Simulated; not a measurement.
## Cs₂ZnBr₄ — electric field gradients

The cell is an entry of the Crystallography Open Database (COD), its atoms then relaxed with PBE in this cell.

```cif
data_Cs2ZnBr4
_symmetry_space_group_name_H-M 'Pnma'
_symmetry_Int_Tables_number 62
_cell_length_a 10.1960
_cell_length_b 7.7700
_cell_length_c 13.5170
_cell_angle_alpha 90.000
_cell_angle_beta 90.000
_cell_angle_gamma 90.000
loop_
_atom_site_label
_atom_site_type_symbol
_atom_site_symmetry_multiplicity
_atom_site_Wyckoff_symbol
_atom_site_fract_x
_atom_site_fract_y
_atom_site_fract_z
Cs1 Cs 4 c 0.4753 0.2500 0.8331
Cs5 Cs 4 c 0.6353 0.2500 0.4018
Zn Zn 4 c 0.2375 0.2500 0.4216
Br13 Br 4 c 0.3115 0.2500 0.5924
Br17 Br 4 c 0.0020 0.2500 0.3972
Br21 Br 8 d 0.3303 0.9946 0.3472
```

One atom of each set is listed.

All values are calculated (DFT, PBE, plane waves and PAW, scalar-relativistic, 420 eV cutoff, Γ-centred 3×4×2 k-points, Fermi–Dirac smearing 0.02 eV), not measured.

V_zz is the principal component of the electric field gradient with the largest magnitude, η = (V_xx − V_yy)/V_zz and C_Q = eQV_zz/h.

¹³³Cs: I = 7/2, Q = -3.430 mb; ⁶⁷Zn: I = 5/2, Q = 122.0 mb; ⁷⁹Br: I = 3/2, Q = 308.7 mb. Quadrupole moments are those of Pyykkö's year-2017 table.

```tsv
site	atoms	first shell	V_zz (10²¹ V/m²)	η	C_Q (MHz)
Cs1	4	9 Br at 3.57–3.99 Å	-3.56	0.39	0.295
Cs5	4	11 Br at 3.74–4.38 Å; also 1 Zn at 4.07 Å	1.74	0.35	-0.144
Zn	4	4 Br at 2.42–2.43 Å	0.75	0.08	2.20
Br13	4	1 Zn at 2.43 Å	23.2	0.07	173
Br17	4	1 Zn at 2.42 Å	24.3	0.02	181
Br21	8	1 Zn at 2.42 Å	22.6	0.07	169
```

At Br13, Br17 and Br21 V_zz points along its bond to Zn (within 3°) in each case. At Cs1 V_zz points along its shortest bond, to Br (within 9°).

Without spin–orbit coupling (the program notes it for Cs) the gradients can shift by some per cent, and by up to a factor of two, as the program warns.

Run time: the run behind this (28 atoms in its input) took 6.5 min on one thread of Intel Xeon Platinum 8488C (Sapphire Rapids). The command was `dft run input.yaml --threads 1 --pin off --max-ram 3072MiB --backend cpu --events-out ev --progress --plain --runs-dir out`. The host was shared, and the program was a development build.
